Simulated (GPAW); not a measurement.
The system is TaSe2.

```
Ta Se
1.0
     3.50985    0.00000    0.00000
    -1.75492    3.03962    0.00000
     0.00000    0.00000    6.59960
Ta Se
1 2
Direct
  0.00000 0.00000 0.00000
  0.33333 0.66667 0.24661
  0.66667 0.33333 0.75339
```

The cell is a database's computed one.

- Program: GPAW 26.7.0
- Task: relaxation of cell and atoms
- Functional: BLYP
- Potentials or basis: PAW data sets generated in the run's folder for this functional
- Cutoff: 600 eV
- Basis: pw
- k mesh: 9 × 9 × 4
- Occupations: fermi-dirac, width 0.05 eV
- Spin: no spin polarisation

At the start: pressure 6.0 GPa; volume 23.47 Å³/atom.

Where does the relaxation end?

Over 31 steps the energy falls by 39.2 meV/atom and the volume is 28.57 Å³/atom (+21.7 %); space group P-3m1 (No. 164, to 0.05 Å).

Step by step:
| step | energy change (eV) | largest force (eV/Å) | pressure (GPa) | volume (Å³) |
| --- | --- | --- | --- | --- |
| 1 | 0.0000 | 0.5216 | 5.96 | 70.41 |
| 2 | -0.0250 | 0.3238 | 4.66 | 71.03 |
| 3 | -0.0529 | 0.0003 | 2.53 | 72.15 |
| 4 | -0.0633 | 0.3380 | 0.25 | 73.57 |
| 5 | -0.0640 | 0.3271 | 0.29 | 73.58 |
| 6 | -0.0652 | 0.3058 | 0.37 | 73.59 |
| 7 | -0.0670 | 0.2755 | 0.48 | 73.62 |
| 8 | -0.0690 | 0.2378 | 0.61 | 73.66 |
| 9 | -0.0711 | 0.1955 | 0.74 | 73.73 |
| 10 | -0.0731 | 0.1516 | 0.87 | 73.82 |
| 11 | -0.0751 | 0.1098 | 0.97 | 73.95 |
| 12 | -0.0772 | 0.0706 | 1.02 | 74.14 |
| 13 | -0.0793 | 0.0392 | 1.01 | 74.41 |
| 14 | -0.0816 | 0.0214 | 0.89 | 74.78 |
| 15 | -0.0838 | 0.0212 | 0.65 | 75.25 |
| 16 | -0.0857 | 0.0385 | 0.31 | 75.84 |
| 17 | -0.0870 | 0.0636 | -0.06 | 76.50 |
| 18 | -0.0879 | 0.0767 | -0.33 | 77.14 |
| 19 | -0.0892 | 0.0645 | -0.43 | 77.71 |
| 20 | -0.0914 | 0.0244 | -0.32 | 78.16 |
| 21 | -0.0943 | 0.0291 | -0.06 | 78.49 |
| 22 | -0.0980 | 0.0580 | 0.17 | 78.81 |
| 23 | -0.1024 | 0.0245 | 0.18 | 79.21 |
| 24 | -0.1059 | 0.0671 | -0.03 | 79.75 |
| 25 | -0.1079 | 0.0910 | 0.08 | 80.26 |
| 26 | -0.1096 | 0.0220 | 0.53 | 80.85 |
| 27 | -0.1123 | 0.0000 | 0.53 | 82.03 |
| 28 | -0.1157 | 0.0702 | -0.10 | 83.93 |
| 29 | -0.1170 | 0.0322 | 0.01 | 85.71 |
| 30 | -0.1172 | 0.0172 | -0.03 | 85.71 |
| 31 | -0.1175 | 0.0052 | -0.09 | 85.71 |

Final structure:
```
Ta Se
1.0
     3.61694    0.00000    0.00000
    -1.80847    3.13236    0.00000
     0.00000    0.00000    7.56483
Ta Se
1 2
Direct
  0.00000 0.00000 0.00000
  0.33333 0.66667 0.21498
  0.66667 0.33333 0.78502
```

Caveat: the real-space grid changes only in steps as the cell moves; the volume moved by over 15 % at a fixed basis, so the end points are rough; this functional lacks dispersion, which binds the layers, so the pressure and a relaxed spacing across them are unreliable, and here the layers came unbound.

The BLYP cell relaxation behind this (3 atoms in its input) took 24 min (wall time) on one thread of Arm Neoverse V1. The host was shared with other jobs, which can slow a run.
